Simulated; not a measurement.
# Run record: LaCo2B2

We look at LaCo2B2: the coordinates of a database entry, unrelaxed (space group I4/mmm), with 5 atoms per cell. Forces or pressure are large there, so the entry is far from the computed equilibrium and may be faulty or of a sample under other conditions. Source: COD entry 1510997; the sample's temperature and pressure aren't taken into account, and it need not be the stable phase.

These are results of DFT, PBE, PAW, plane waves, scalar-relativistic (development build ahead of 0.2.0), not measurements.

The input:

```yaml
crystal:
  lattice:
    - [-1.8093, 1.8093, 5.1115]
    - [1.8093, -1.8093, 5.1115]
    - [1.8093, 1.8093, -5.1115]
  atoms:
    - { symbol: La, position: [0.0, 0.0, 0.0] }
    - { symbol: Co, position: [0.75, 0.25, 0.5], spin: 0.09 }
    - { symbol: Co, position: [0.25, 0.75, 0.5], spin: 0.09 }
    - { symbol: B, position: [0.375, 0.375, 0.0] }
    - { symbol: B, position: [0.625, 0.625, 0.0] }
magnetization:
  spin_polarized: true
hamiltonian:
  xc: pbe
  pseudopotentials: { kind: paw }
basis:
  ecutwfc: 420
kpoints:
  mp_grid: { grid: [6, 6, 8] }
scf:
  occupations: { method: fermi_dirac, width: 0.1 }
  lower_state_search: "off"
output:
  forces: true
  stress: true
```

Program output, abridged:

```
Warning: crystal.symmetry: narrowed to the stabiliser of the k-point mesh — unitary ops 16 → 4; excluded 12 operations that carry a point of the 6×6×8 mesh (shift [0, 0, 0]) off the mesh (the run samples exactly the mesh kpoints.mp_grid names, as under crystal.symmetry.detect: false, and its converged state has the mesh's symmetry, not the crystal's; [...]
basis.fft_grid_basis auto: the FFT boxes are laid along the combinations [[1, 0, 1], [0, 1, 1], [0, 0, 1]] of the cell's own vectors, 3.619, 3.619 and 5.716 Å long. The dense box has 25×25×40 points. Along the cell's own vectors, as sized, it would have 40×40×40, 2.56 times as many. [...]
Pseudopotentials: kind: paw
Pseudopotential: La, paw, valence charge 11, recommended cutoff 420 eV (normal), La.paw
Pseudopotential: Co, paw, valence charge 17, recommended cutoff 420 eV (normal), Co.paw
Pseudopotential: B, paw, valence charge 3, recommended cutoff 420 eV (normal), B.paw
Functional definition: PBE
Crystal: 5 atoms, lattice volume = 66.931 Å³
Basis set: ecut = 420 eV, 1317 PW (Γ), FFT grids on a1+a3, a2+a3, a3, exchange–correlation on 50×50×80 points (8 copies of the dense FFT grid, shifted against one another)
Bands: 31, of which v1, the nominal top of the filled ones, is band 26 counted from 1 (25 counted from 0)
Symmetry: 4 space group operations
k-points: 89 of 288
Non-local potential: La, projectors of the file, l = 0: 3, l = 1: 2, l = 2: 2, l = 3: 3
Non-local potential: Co, projectors of the file, l = 0: 3, l = 1: 2, l = 2: 3, l = 3: 1
Non-local potential: B, projectors of the file, l = 0: 2, l = 1: 2, l = 2: 1
Initial density: superposition of atomic densities (chi_scale 0.1, normalization cell, long waves kept (reshape's long-wave potential 0.00 eV rms))
Starting moments: Σ|m| = 0.18 μB on 2 of 5 sites
Initial wavefunctions: pseudopotential atomic-orbital guess
Functional: x = pbe(κ = 0.804, μ = 0.2195149727645171), c = pbe(β = 0.06672455060314922)
SCF iter   1: F=—  HF=-16819.849444 eV  |F-HF|=—  |Δ(HF+E_count)|=         —  Δρ=1.74e-1 (↑1.69e-1 ↓1.74e-1)  dr2=7.29e1  dr2_m=4.42e-3  M=0.218 μB ∫|m|=0.241 μB  β_m=1.00  ethr=3.10e-3  ⟨swp⟩=3.5  Hψ=21275  notcnv=0
preconditioner: auto → Kerker (q_TF=auto, 2.607 Å⁻¹)  [metal: Δε(μ)=0.007 eV  Ē_g=6.729 eV  σ=0.100 eV  W_gap=0.02  n_scr=24 (ndim 8)  ℏωp=26.1 eV  f_vac=0.000  D(μ)=6.72/eV (n_scr^D=86)]
spin=Collinear: Kerker preconditioning applied to the charge; magnetization (m = ρ↑ − ρ↓) channel mixes plain (no charge-response kernel on spin).
SCF iter   2: F=—  HF=-16818.995127 eV  |F-HF|=—  |Δ(HF+E_count)|=   8.54e-1  Δρ=1.59e-1 (↑1.46e-1 ↓1.59e-1)  dr2=4.52e1  dr2_m=2.80e-2  M=0.031 μB ∫|m|=0.080 μB  β_m=0.30  ethr=3.10e-3  ⟨swp⟩=4.0  Hψ=16081  notcnv=0
SCF iter   3: F=—  HF=-16815.257472 eV  |F-HF|=—  |Δ(HF+E_count)|=    3.74e0  Δρ=1.32e-2 (↑1.32e-2 ↓1.19e-2)  dr2=4.59e-1  dr2_m=1.63e-3  M=0.104 μB ∫|m|=0.153 μB  β_m=0.30  ethr=3.10e-3  ⟨swp⟩=3.3  Hψ=13355  notcnv=0
SCF iter   4: F=—  HF=-16815.206910 eV  |F-HF|=—  |Δ(HF+E_count)|=   5.06e-2  Δρ=9.13e-3 (↑7.42e-3 ↓9.13e-3)  dr2=1.55e-1  dr2_m=1.79e-3  M=0.089 μB ∫|m|=0.140 μB  β_m=0.30  ethr=9.00e-4  ⟨swp⟩=2.9  Hψ=11087  notcnv=0
SCF iter   5: F=—  HF=-16815.262943 eV  |F-HF|=—  |Δ(HF+E_count)|=   5.60e-2  Δρ=1.02e-2 (↑7.04e-3 ↓1.02e-2)  dr2=2.00e-1  dr2_m=1.79e-3  M=0.077 μB ∫|m|=0.129 μB  β_m=0.30  ethr=3.05e-4  ⟨swp⟩=3.3  Hψ=11559  notcnv=0
SCF iter   6: F=—  HF=-16815.244966 eV  |F-HF|=—  |Δ(HF+E_count)|=   1.80e-2  Δρ=3.20e-3 (↑1.34e-3 ↓3.20e-3)  dr2=1.39e-2  dr2_m=9.66e-4  M=0.077 μB ∫|m|=0.127 μB  β_m=0.30  ethr=3.05e-4  ⟨swp⟩=2.1  Hψ=6311  notcnv=0
SCF iter   7: F=—  HF=-16815.240971 eV  |F-HF|=—  |Δ(HF+E_count)|=   4.00e-3  Δρ=4.65e-3 (↑4.65e-3 ↓2.97e-3)  dr2=3.07e-2  dr2_m=5.12e-4  M=0.078 μB ∫|m|=0.125 μB  β_m=0.30  ethr=2.73e-5  ⟨swp⟩=2.1  Hψ=10462  notcnv=0
SCF iter   8: F=—  HF=-16815.244739 eV  |F-HF|=—  |Δ(HF+E_count)|=   3.77e-3  Δρ=2.88e-3 (↑2.88e-3 ↓1.26e-3)  dr2=1.00e-2  dr2_m=4.37e-4  M=0.074 μB ∫|m|=0.120 μB  β_m=0.30  ethr=2.73e-5  ⟨swp⟩=2.6  Hψ=11443  notcnv=0
SCF iter   9: F=—  HF=-16815.245207 eV  |F-HF|=—  |Δ(HF+E_count)|=   4.68e-4  Δρ=1.91e-3 (↑1.91e-3 ↓4.28e-4)  dr2=3.26e-3  dr2_m=3.71e-4  M=0.070 μB ∫|m|=0.115 μB  β_m=0.30  ethr=1.96e-5  ⟨swp⟩=1.0  Hψ=5599  notcnv=0
Mixer restart at iter 9: flushing history
spin-set hold released at iteration 9 (site moments contracting): the magnetisation degrees of freedom join the quasi-Newton model from the next iteration; the mixer history was flushed
SCF iter  10: F=—  HF=-16815.245259 eV  |F-HF|=—  |Δ(HF+E_count)|=   5.12e-5  Δρ=1.16e-3 (↑3.93e-4 ↓1.16e-3)  dr2=2.88e-4  dr2_m=3.42e-4  M=0.066 μB ∫|m|=0.110 μB  β_m=0.32  ethr=6.40e-6  ⟨swp⟩=1.6  Hψ=6202  notcnv=0
SCF iter  11: F=—  HF=-16815.245281 eV  |F-HF|=—  |Δ(HF+E_count)|=   2.26e-5  Δρ=1.62e-3 (↑1.62e-3 ↓3.72e-4)  dr2=2.39e-3  dr2_m=2.57e-4  M=0.064 μB ∫|m|=0.107 μB  β_m=0.12  ethr=5.64e-7  ⟨swp⟩=2.0  Hψ=9931  notcnv=0
SCF iter  12: F=—  HF=-16815.245212 eV  |F-HF|=—  |Δ(HF+E_count)|=   6.89e-5  Δρ=7.91e-4 (↑4.11e-4 ↓7.91e-4)  dr2=6.03e-5  dr2_m=2.17e-4  M=0.059 μB ∫|m|=0.100 μB  β_m=0.32  ethr=5.64e-7  ⟨swp⟩=2.0  Hψ=7867  notcnv=0
SCF iter  13: F=—  HF=-16815.245268 eV  |F-HF|=—  |Δ(HF+E_count)|=   5.55e-5  Δρ=7.02e-4 (↑2.09e-4 ↓7.02e-4)  dr2=1.30e-4  dr2_m=1.20e-4  M=0.048 μB ∫|m|=0.081 μB  β_m=0.15  ethr=1.18e-7  ⟨swp⟩=2.0  Hψ=8837  notcnv=0
SCF iter  14: F=—  HF=-16815.245294 eV  |F-HF|=—  |Δ(HF+E_count)|=   2.62e-5  Δρ=3.93e-4 (↑3.93e-4 ↓3.10e-4)  dr2=9.74e-6  dr2_m=7.26e-5  M=0.040 μB ∫|m|=0.067 μB  β_m=0.40  ethr=1.18e-7  ⟨swp⟩=1.5  Hψ=6826  notcnv=0
SCF iter  15: F=—  HF=-16815.245358 eV  |F-HF|=—  |Δ(HF+E_count)|=   6.38e-5  Δρ=1.11e-4 (↑9.95e-5 ↓1.11e-4)  dr2=9.94e-7  dr2_m=6.20e-6  M=0.014 μB ∫|m|=0.024 μB  β_m=0.76  ethr=1.91e-8  ⟨swp⟩=3.2  Hψ=12073  notcnv=0
SCF iter  16: F=—  HF=-16815.245368 eV  |F-HF|=—  |Δ(HF+E_count)|=   1.02e-5  Δρ=3.91e-5 (↑3.91e-5 ↓2.70e-5)  dr2=3.13e-7  dr2_m=5.17e-7  M=0.004 μB ∫|m|=0.006 μB  β_m=0.88  ethr=1.95e-9  ⟨swp⟩=3.0  Hψ=12462  notcnv=0
SCF iter  17: F=—  HF=-16815.245369 eV  |F-HF|=—  |Δ(HF+E_count)|=   1.38e-6  Δρ=1.55e-5 (↑1.35e-5 ↓1.55e-5)  dr2=3.77e-7  dr2_m=1.90e-8  M=0.000 μB ∫|m|=0.000 μB  β_m=0.94  ethr=1.96e-10  ⟨swp⟩=5.5  Hψ=24528  notcnv=0
iter 18 did not close the SCF: its close was put off for a magnetic moment that had not settled (scf_convergence_deferred on its scf_iter line)
SCF iter  18: F=-16815.245369 eV  HF=-16815.245370 eV  |F-HF|=8.73e-9  |Δ(HF+E_count)|=   2.52e-8  Δρ=3.60e-6 (↑3.60e-6 ↓2.47e-6)  dr2=1.15e-8  dr2_m=1.92e-9  M=0.000 μB ∫|m|=0.000 μB  β_m=0.97  ethr=1.96e-10  ⟨swp⟩=3.4  Hψ=19298  notcnv=0
iter 19 did not close the SCF: its close was put off for a magnetic moment that had not settled (scf_convergence_deferred on its scf_iter line)
SCF iter  19: F=-16815.245370 eV  HF=-16815.245370 eV  |F-HF|=5.86e-9  |Δ(HF+E_count)|=   4.85e-9  Δρ=1.75e-6 (↑1.75e-6 ↓1.70e-6)  dr2=6.87e-9  dr2_m=7.17e-11  M=0.000 μB ∫|m|=0.000 μB  β_m=0.99  ethr=2.25e-11  ⟨swp⟩=3.0  Hψ=16529  notcnv=0
SCF iter  20: F=-16815.245370 eV  HF=-16815.245370 eV  |F-HF|=8.59e-10  |Δ(HF+E_count)|=  3.64e-12  Δρ=6.78e-7 (↑6.78e-7 ↓6.37e-7)  dr2=9.76e-10  dr2_m=7.06e-12  M=0.000 μB ∫|m|=0.000 μB  ethr=1.35e-11  ⟨swp⟩=1.2  Hψ=11907  notcnv=0
WARN: the starting moments were not kept: the SCF closed with an absolute magnetisation of 1.4e-5 μB, where they sum to 0.18 μB in size (2 sites). That is at most 0.1 of that sum. Measured as dr2_m measures the in/out step, that magnetisation stands 1.8e-10 eV from none, at or under the dr2_threshold of 1.0e-7 eV: it is no larger than a step whose dr2_m would equal this threshold. The system may hold no moment; this SCF shows only that its start led to no more than that. [...]
SCF 1 converged in 20 iterations: F = -16815.245370 eV  dr2 = 9.76e-10
  greatest PAW one-centre occupation: 1.000 electrons in one spin orbital (limit 2), on the Co atom at site 2 (counted from 0), in its partial waves of l = 0
SCF converged after 20 iterations
Magnetization: 0.0000 μB (25.5000 up, 25.5000 down)
Absolute magnetization: 0.0000 μB (∫|ρ↑−ρ↓|, with the PAW one-centre terms)
Spin contamination: 0.0000 ħ² per cell (⟨S²⟩ above its minimum at these occupations)
Per-site moments (μB) at R_I (Å): [(-3.0456e-7, 1.1797), (5.6345e-6, 0.9137), (5.6345e-6, 0.9137), (-5.0193e-8, 0.9137), (-5.0193e-8, 0.9137)]
Free energy (F): -16815.245370 eV
Harris-Foulkes:  -16815.245370 eV  (|F-HF|=8.59e-10)
Internal energy: -16815.125954 eV  (E = F + TS)
E sigma→0 (E₀):  -16815.185662 eV
Entropy (-TS):   -0.119416 eV (-23.883 meV/atom)
Fermi energy:    13.869818 eV
--- Per-component energies (eV) ---
  E_band       = -591.337019
  E_kinetic    = 1188.069017
  E_local      = -8460.015271  (includes V_loc(G=0)·N_el)
  E_nonlocal   = 1024.749619
  E_hartree    = 3665.030648
  E_xc         = -519.898697
  E_vxc        = -632.051904  (∫ρ·V_xc dr)
  E_paw        = -8601.278715  (= ΣΔE_a)
  E_vpaw       = -1042.153636  (= ΣTr[D̂ρ^β])
  E_aug_tail   = 0.000167  (compensation charges beyond the density's cutoff)
  E_ewald      = -5111.782722
  E_smearing   = -0.119416  (= −TS)
  E_closure    = 0.000000  (closes the sum)
  Σ components = -16815.245370   (vs F -16815.245370, Δ=0.00e0)
--- Forces (eV/Å), atoms counted from 1 ---
  atom   1  La    -0.00000000    -0.00000000     0.00000000
  atom   2  Co     0.00079453    -0.00079453     0.00000000
  atom   3  Co    -0.00079453     0.00079453     0.00000000
  atom   4  B     -0.00074154    -0.00074154    -2.65383376
  atom   5  B      0.00074154     0.00074154     2.65383376
  max |Σ_I F_I| component: 0.00e0 eV/Å
--- Stress (GPa, compression-positive) ---
       -7.344163      -0.004061      -0.006743
       -0.004061      -7.344163      -0.006743
       -0.006743      -0.006743     -16.349941
  P = ⅓ Tr σ = -10.3461 GPa (-103.461 kbar)
```

The mesh has less symmetry than the lattice, which lowers the symmetry of the run. The program warns that the starting moments weren't kept.

The run took 24 s on 2 threads of Intel(R) Xeon(R) Platinum 8375C CPU @ 2.90GHz (shared host), peak memory 0.69 GiB.
